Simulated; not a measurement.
The system is LaSi3Ir.

```xyz
5
Lattice="-2.1390 2.1390 4.9150 2.1390 -2.1390 4.9150 2.1390 2.1390 -4.9150" Properties=species:S:1:pos:R:3 pbc="T T T"
Ir    0.0000    0.0000    6.4416
La    0.0000    0.0000    0.0000
Si    0.0000    0.0000    4.0421
Si    2.1390    0.0000    2.5705
Si    0.0000    2.1390    2.5705
```

* Program: an electronic-structure code
* Task: single point
* Functional: PBE
* Potentials or basis: built-in PAW
* Cutoff: 420 eV (not typed: the program's choice for these potentials)
* k mesh: 9 × 9 × 9
* Occupations: fermi-dirac, width 0.05 eV
* Spin: no spin polarisation

On this cell: pressure 2.4 GPa; largest force 0.388 eV/Å; band gap on the k mesh none (metal or under the smearing width).

The same run follows on a disturbed copy (atoms moved at random, drawn with an rms of 0.05 Å):

```
Ir La Si
1.0
    -2.13900    2.13900    4.91500
     2.13900   -2.13900    4.91500
     2.13900    2.13900   -4.91500
Ir La Si
1 1 3
Cartesian
  -0.0369 -0.0022 6.4515
  0.0066 -0.0188 -0.0101
  0.0121 -0.0112 4.0648
  2.1803 -0.0372 2.5635
  0.0051 2.1088 2.5302
```

Task: What changes?

Result: The energy (extrapolated to zero smearing) moves by +9.7 meV/atom; pressure 3.2 GPa; largest force 1.043 eV/Å; band gap on the k mesh none (metal or under the smearing width).

Forces in eV/Å, atoms in the order of the input:
```
Ir   0.669 -0.441 -0.668
La  -0.051  0.030 -0.157
Si  -0.058 -0.041 -0.227
Si  -0.079  0.442  0.379
Si  -0.481  0.010  0.673
```

Stress tensor (GPa, compression positive):
```
 3.64  0.07 -1.03
 0.07  3.02  0.65
-1.03  0.65  2.90
```

Timing: of two timed runs behind this (PBE single point; inputs of 5 atoms), the shorter needed 13 s of wall time and the longer 60 s, on 2 threads of Arm Neoverse V2. Launch command: `dft run input.yaml --threads 2 --pin off --max-ram 5120MiB --backend cpu --events-out ev --progress --plain --runs-dir out`. The hosts were shared, so the times are rough. The program was a development build.
